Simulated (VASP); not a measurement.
Wanted: the native input for a VASP 6.6.1 run.

| Item | Value |
| --- | --- |
| Task | relaxation of cell and atoms |
| Functional | PBEsol |
| Potentials or basis | VASP PAW PBE potentials, release 64 (Hf_pv, Te) |
| Cutoff | 600 eV |
| k mesh | 12 × 12 × 5 |
| Occupations | methfessel-paxton, width 0.1 eV |
| Spin | no spin polarisation |
| Further INCAR settings | ALGO = Normal; EDIFF = 1e-07; IBRION = 2; EDIFFG = -0.005; NSW = 90; ISIF = 3 |

The structure of HfTe2 lies in POSCAR:

```
HfTe2                                   
1.0
    3.8742733648      0.0000000000      0.0000000000
   -1.9371366825      3.3552191552     -0.0000000000
    0.0000000000      0.0000000000      6.6154324558
  Hf              Te            
     1     2
Direct
     0.0000000000000000    0.0000000000000000    0.0000000000000000
     0.3333333300000021    0.6666666699999979    0.2693544503241552
     0.6666666699999979    0.3333333300000021    0.7306455496758448
```

The cell is a database's computed one.

These files were run (other wordings do the same):

INCAR

```
PREC     = Accurate       # precision mode
ENCUT    = 600            # plane-wave cutoff, eV
EDIFF    = 1E-7           # SCF threshold, eV
ISMEAR   = 1              # smearing method
SIGMA    = 0.1            # smearing width, eV
LREAL    = F              # projectors in reciprocal space
LASPH    = T              # aspherical terms in the spheres
NELM     = 80             # most SCF steps
ALGO     = Normal         # electronic algorithm
ISIF     = 3              # what is computed and relaxed
LWAVE    = F              # write WAVECAR
LCHARG   = F              # write CHGCAR
GGA      = PS             # functional
IBRION   = 2              # ionic algorithm
NSW      = 90             # ionic steps
EDIFFG   = -0.005         # ionic threshold
```

KPOINTS

```
regular mesh
0
Gamma
  12 12 5
```

Potentials or basis: VASP PAW PBE potentials, release 64 (Hf_pv, Te).

Launch:

```bash
$ cat potpaw_PBE.64/Hf_pv/POTCAR potpaw_PBE.64/Te/POTCAR > POTCAR
$ mpirun -np 1 vasp_std > vasp.out
```

It gave:

| Property | Result |
| --- | --- |
| Relaxed volume | 28.59 Å³/atom |
| Relaxed cell | a = 3.875 Å, b = 3.875 Å, c = 6.598 Å, α = 90.00°, β = 90.00°, γ = 120.00° |
| Space group after relaxing (to 0.05 Å) | P-3m1 (No. 164) |
| Energy gained by relaxing | 0.0 meV/atom |
| Ionic steps | 6 |
| Pressure after relaxing | 0.0 GPa |
| Largest force after relaxing | 0.005 eV/Å |
| Band gap on the k mesh | none (metal or under the smearing width) |

Caveat: the PAW data sets were made with another functional, which shifts forces and pressure a little; this functional lacks dispersion, which binds the layers, so the pressure and a relaxed spacing across them are unreliable.

Wall time 3.6 min on 1 thread of Intel(R) Xeon(R) Platinum 8488C (Sapphire Rapids) (shared host), peak memory 0.33 GiB.
